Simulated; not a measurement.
VPO5: do the settings matter for the field gradients?

This input was run with an electronic-structure code:

```yaml
crystal:
  lattice:
    - [6.18453933, 0.0, 0.0]
    - [0.0, 6.18453933, 0.0]
    - [0.0, 0.0, 4.21732884]
  atoms:
    - { symbol: V, position: [0.5, 0.0, 0.37743037] }
    - { symbol: V, position: [0.0, 0.5, 0.62256963] }
    - { symbol: P, position: [0.5, 0.5, 0.5] }
    - { symbol: P, position: [0.0, 0.0, 0.5] }
    - { symbol: O, position: [0.0, 0.5, 0.24532372] }
    - { symbol: O, position: [0.70092119, 0.51214558, 0.71199577] }
    - { symbol: O, position: [0.5, 0.0, 0.75467628] }
    - { symbol: O, position: [0.01214558, 0.79907881, 0.71199577] }
    - { symbol: O, position: [0.79907881, 0.98785442, 0.28800423] }
    - { symbol: O, position: [0.51214558, 0.29907881, 0.28800423] }
    - { symbol: O, position: [0.48785442, 0.70092119, 0.28800423] }
    - { symbol: O, position: [0.98785442, 0.20092119, 0.71199577] }
    - { symbol: O, position: [0.29907881, 0.48785442, 0.71199577] }
    - { symbol: O, position: [0.20092119, 0.01214558, 0.28800423] }
kpoints:
  mp_grid: { grid: [4, 4, 5] }
scf:
  occupations: { method: fermi_dirac, width: 0.02 }
  max_iter: 60
hamiltonian:
  xc: pbe
  pseudopotentials: { kind: paw }
output:
  forces: true
  stress: true
  populations: true
  efg:
    quadrupole_moments_barn: { V: -0.052, O: -0.02558 }
    contact_densities: true
total_charge: 4
```

It converged. Of its output the block on the nuclei alone is shown, without the SCF iterations, energies, forces and stress (one atom of each set):

```
--- PAW observables at the nuclei: V_zz in 10²¹ V/m², potentials from the cell's mean, atoms counted from 1 ---
  atom   1  V  V_zz =    -0.986221   η = 0.0000   by run symmetry: allowed   C_q = +1.2400 MHz
            electrostatic potential = -2684.431156 V   contact ρ = 66016.741867 e/Å³
  atom   3  P  V_zz =    +1.719255   η = 0.0000   by run symmetry: allowed
            electrostatic potential = -1488.403435 V   contact ρ = 16006.394720 e/Å³
  atom   5  O  V_zz =    -4.760692   η = 0.0000   by run symmetry: allowed   C_q = +2.9446 MHz
            electrostatic potential = -619.207718 V   contact ρ = 2164.410505 e/Å³
  atom   6  O  V_zz =    -4.367436   η = 0.0090   by run symmetry: allowed   C_q = +2.7014 MHz
            electrostatic potential = -618.601337 V   contact ρ = 2159.642378 e/Å³
```

Question: Can these gradients be trusted, and how do they compare with a run on standard settings?

Answer: No. Against the standard input the change is `total_charge`: not typed → 4; `scf.max_iter`: not typed → 60. A site carries the number of its first atom; V_zz in 10²¹ V/m².

```
site  atom  V_zz standard  η standard  V_zz here  η here
   V     1           2.83        0.00      -0.99    0.00
   P     3           1.82        0.00       1.72    0.00
  O5     5          -1.73        0.00      -4.76    0.00
  O6     6           9.36        0.18      -4.37    0.01
```

The largest change of V_zz along a kept axis is on V, from 2.83 to -0.99. The whole tensor moves most on O6, by 7.70 along its most changed direction. V_zz changes sign on V (same axis). On O6 the largest principal value lies along another axis in the second run, so the two V_zz can't be compared directly. The changed cell holds a charge of +4 on a uniform background, so it isn't the neutral crystal. The gap no longer holds the Fermi energy in the changed run, so its gradients also hang on the k-mesh and the smearing. SCF iterations: 8 and 11. The changed input holds a charge that the system can't hold, so its numbers aren't properties of the crystal.

On the reference run: At this cell the PBE pressure is 6 GPa, so with PBE the cell would grow if it were relaxed. The entry's cell may itself be off. The largest force is 0.7 eV/Å, so the atoms aren't at the calculated equilibrium and relaxing them would move these values.

Run times: of two timed runs behind this (inputs of 14 atoms), the shorter took 19 s of wall time and the longer 21 s, on one thread of Arm Neoverse V2. Launch command: `dft run input.yaml --threads 1 --pin off --max-ram 2560MiB --backend cpu --events-out ev --progress --plain --runs-dir out`. The hosts were shared, and the program was a development build.
